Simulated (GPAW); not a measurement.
**SnSeS and the effect of the functional**

Space group P3m1 (No. 156). a = 3.760 Å, b = 3.760 Å, c = 6.364 Å, α = 90.00°, β = 90.00°, γ = 120.00°
| atom | site | symmetry | x | y | z |
| --- | --- | --- | --- | --- | --- |
| Sn | 1b | 3m. | 0.3333 | 0.6667 | 0.0076 |
| Se | 1a | 3m. | 0.0000 | 0.0000 | 0.7577 |
| S | 1c | 3m. | 0.6667 | 0.3333 | 0.2346 |

The cell comes from a database or a generator and needn't be the stable form of this composition.

Kept alike: task band structure; k mesh 7 × 7 × 4; occupations fermi-dirac, width 0.05 eV; no spin polarisation. Program: GPAW, potentials by row: the program's PAW data sets (release 1.2.1) made for this functional (LDA); PAW data sets generated for this functional (PBEsol); GPAW PAW data sets (gpaw-data 1.2.1) (r2SCAN on files made for PBE), cutoff 600 eV. The mesh is that of the run's cell of 3 atoms. No spin-orbit coupling.

| functional | band gap (eV) | pressure (GPa) |
| --- | --- | --- |
| LDA | 0.831 | -2.54 |
| PBEsol | 0.915 | -0.92 |
| r2SCAN | 1.284 | -0.16 |

Pressure is positive in compression; the values hold the error of the finite cutoff, so their zero can differ a little from the energy's minimum. Spin-orbit coupling, left out here, moves the band edges of heavy atoms and can close or invert small gaps. Gaps are the smaller of the mesh's and the band path's.

Task: What does the functional change here?

Result: The band gap runs from 0.831 (LDA) to 1.284 eV (r2SCAN). The pressure runs from -2.54 (LDA) to -0.16 GPa (r2SCAN).

Wall-clock times with 3 atoms in the input: PBEsol band structure, 2.4 min; LDA band structure, 2.4 min; r2SCAN band structure, 7.6 min. They ran on one thread of Arm Neoverse V1. Each time covers all that its run computed. The hosts were shared with other jobs.
